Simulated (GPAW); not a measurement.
Runs of GPAW 26.7.0 on MoS2. The cell holds a slab with vacuum, 6 atoms: a = 3.185 Å, b = 3.185 Å, c = 21.671 Å, α = 90.00°, β = 90.00°, γ = 120.00°. 

```tsv
task	level	potentials or basis	cell	k mesh	cutoff (eV)	smearing	maxiter	convergence	supercell	supercell k mesh	displacement	gap on the mesh (eV)	largest force (eV/Å)
phonons	PBE	GPAW PAW data sets (gpaw-data 1.2.1), pw	atoms relaxed	7 × 7 × 1	510	fermi-dirac 0.05 eV	150	density=1e-06 eigenstates=1e-09	1 × 1 × 1	7 × 7 × 1	0.01	(a)	-
dielectric tensor	LDA	the program's PAW data sets (release 1.2.1) made for this functional, pw	as given	8 × 8 × 1	450	fermi-dirac 0.001 eV	150	-	-	-	-	1.39	-
single point	r2SCAN	GPAW PAW data sets (gpaw-data 1.2.1), pw	as given	8 × 8 × 1	500	fermi-dirac 0.05 eV	120	default	-	-	-	1.50	0.04
single point	PBEsol	PAW data sets generated in the run's folder for this functional, pw	atoms moved at random, drawn with an rms of 0.05 Å	10 × 10 × 2	600	fermi-dirac 0.05 eV	150	-	-	-	-	1.28	1.26
single point	LDA	the program's PAW data sets (release 1.2.1) made for this functional, pw	as given	8 × 8 × 1	450	fermi-dirac 0.05 eV	120	default	-	-	-	1.39	0.42
```

Alike in all rows: no spin polarisation.

Question: Fill in the values left out.

Answer: (a) 1.77.

Caveats: the cutoff is short for stress and forces, so pressures can be off by a GPa or more (some runs); the LO-TO splitting is left out (some runs); the long-wavelength limit can be off by several per cent where d states take part (some runs); the PAW data sets were made with another functional, which shifts forces and pressure a little (some runs).

A k mesh can miss the band edges, and the runs leave out spin-orbit coupling on Mo.

Time and hardware: 5 timed runs behind this took 13 s to 19 min of wall time each (median 2.5 min), on 1 to 4 threads or MPI ranks of various AMD EPYC, Arm Neoverse and Intel Xeon processors. For example: LDA single point (6 atoms), 13 s on one thread; r2SCAN single point (6 atoms), 2.2 min on one thread; PBEsol single point (6 atoms), 2.5 min on 4 MPI ranks; PBE phonon run, 19 min on one thread. This isn't a like-for-like benchmark. The hosts were shared with other jobs, which can slow a run.
